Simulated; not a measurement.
A relaxation computed with an electronic-structure code, from input to last step.

```yaml
crystal:
  lattice:
    - [1.6511462166, 0.9532897125, 6.2807151487]
    - [-1.6511462166, 0.9532897125, 6.2807151487]
    - [0.0, -1.9065794254, 6.2807151486]
  atoms:
    - { symbol: K, position: [0.0, 0.0, 0.0] }
    - { symbol: Sc, position: [0.5, 0.5, 0.5] }
    - { symbol: O, position: [0.7748814603, 0.7748814603, 0.7748814603] }
    - { symbol: O, position: [0.2251185397, 0.2251185397, 0.2251185397] }
basis:
  ecutwfc: 420
kpoints:
  mp_grid: { grid: [9, 9, 9] }
hamiltonian:
  xc: pbe
scf:
  occupations: { method: gaussian, width: 0.02 }
output:
  forces: true
  stress: true
  eigenvalues: true
relax:
  adjacent_minimum: "off"
  f_tol: 0.01
  max_steps: 30
  cell: { stress_tol: 0.1, fix: [volume] }
```

```bash
dft run input.yaml --threads 1 --pin off --max-ram 2560MiB --backend cpu --events-out ev --progress --plain --runs-dir out
```

Method: DFT PBE, scalar-relativistic, plane waves, PAW.

The volume is held at 1.06 times that of the relaxed cell.

Of 4 frames 3 are shown, positions in Å and forces in eV/Å; the SCF threshold varies from step to step. Steps run on the plane waves of an earlier cell, with a Pulay correction in the pressure. The basis is chosen afresh for the last frame, the zero of the energies, and at times for earlier ones too; energy and pressure step there, also at an unchanged geometry.

```xyz
4
Lattice="1.6511 0.9533 6.2807 -1.6511 0.9533 6.2807 0.0000 -1.9066 6.2807" Properties=species:S:1:pos:R:3:forces:R:3 pbc="T T T" step=1 free_energy_over_end_meV_per_atom=0.62 pressure_GPa=-5.39
K     0.0000    0.0000    0.0000    0.0000    0.0000    0.0000
Sc    0.0000    0.0000    9.4211    0.0000    0.0000    0.0000
O     0.0000    0.0000   14.6004    0.0000    0.0000    0.1724
O     0.0000    0.0000    4.2417    0.0000    0.0000   -0.1724
4
Lattice="1.6492 0.9521 6.2959 -1.6492 0.9521 6.2959 0.0000 -1.9043 6.2959" Properties=species:S:1:pos:R:3:forces:R:3 pbc="T T T" step=2 free_energy_over_end_meV_per_atom=0.06 pressure_GPa=-4.80
K     0.0000    0.0000    0.0000    0.0000    0.0000    0.0000
Sc    0.0000    0.0000    9.4438    0.0000    0.0000    0.0000
O     0.0000    0.0000   14.6532    0.0000    0.0000   -0.0573
O     0.0000    0.0000    4.2344    0.0000    0.0000    0.0573
4
Lattice="1.6487 0.9519 6.2995 -1.6487 0.9519 6.2995 0.0000 -1.9037 6.2995" Properties=species:S:1:pos:R:3:forces:R:3 pbc="T T T" step=4 free_energy_over_end_meV_per_atom=0.00 pressure_GPa=-4.94
K     0.0000    0.0000    0.0000    0.0000    0.0000    0.0000
Sc    0.0000    0.0000    9.4492    0.0000    0.0000    0.0000
O     0.0000    0.0000   14.6572    0.0000    0.0000    0.0041
O     0.0000    0.0000    4.2412    0.0000    0.0000   -0.0041
```

The run took 25 s on 1 thread of Arm Neoverse V1 (shared host), peak memory 0.39 GiB.